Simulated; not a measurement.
## Zone-centre phonons of ScGa3: input and output

The calculation used DFT PBEsol, scalar-relativistic, plane waves, PAW.

Launched with:
```bash
dft run input.yaml --threads 1 --pin off --max-ram 4096MiB --backend cpu --events-out ev --progress --plain --runs-dir out
```

Input (bare energies are in eV):
```yaml
crystal:
  lattice:
    - [4.0499795259, 0.0, 0.0]
    - [0.0, 4.0499795259, 0.0]
    - [0.0, 0.0, 4.0499795259]
  atoms:
    - { symbol: Sc, position: [0.0, 0.0, 0.0] }
    - { symbol: Ga, position: [0.0, 0.5, 0.5] }
    - { symbol: Ga, position: [0.5, 0.0, 0.5] }
    - { symbol: Ga, position: [0.5, 0.5, 0.0] }
basis:
  ecutwfc: 420
kpoints:
  mp_grid: { grid: [10, 10, 10] }
hamiltonian:
  xc: pbesol
scf:
  occupations: { method: fermi_dirac, width: 0.15 }
output:
  eigenvalues: true
phonons:
  method: dfpt
  eigenvectors: true
```

Results section of the output:
```
--- Phonons (Γ-DFPT): 3 representative perturbations + reference, on 216 of 1000 k-points (Σ response iterations 9) ---
  k mesh reduced under 8 symmetry operations, with k and −k counted as one. Each operation leaves every solved displacement unchanged or reverses it
  ASR residual: 2.218e-3 → 0.000e0 eV/Å²; symmetrization residual: 9.096e-6 eV/Å²
  ASR residual per site (eV/Å²): 2.22e-3 5.41e-5 5.41e-5 5.41e-5
  Γ frequencies (cm⁻¹): 0.00 0.00 0.00 133.26 133.26 133.26 135.00 135.00 135.00 255.37 255.37 255.37
  non-analytic LO–TO correction: not included (Born effective charges unavailable; polar crystals: no LO–TO splitting at Γ)
```

The run took 3.5 min on 1 thread of Intel(R) Xeon(R) Platinum 8259CL CPU @ 2.50GHz (Skylake/Cascade Lake) (shared host), peak memory 1.8 GiB.

In a metal, frequencies and elastic constants depend on the k mesh and the smearing, soft modes and shear constants most.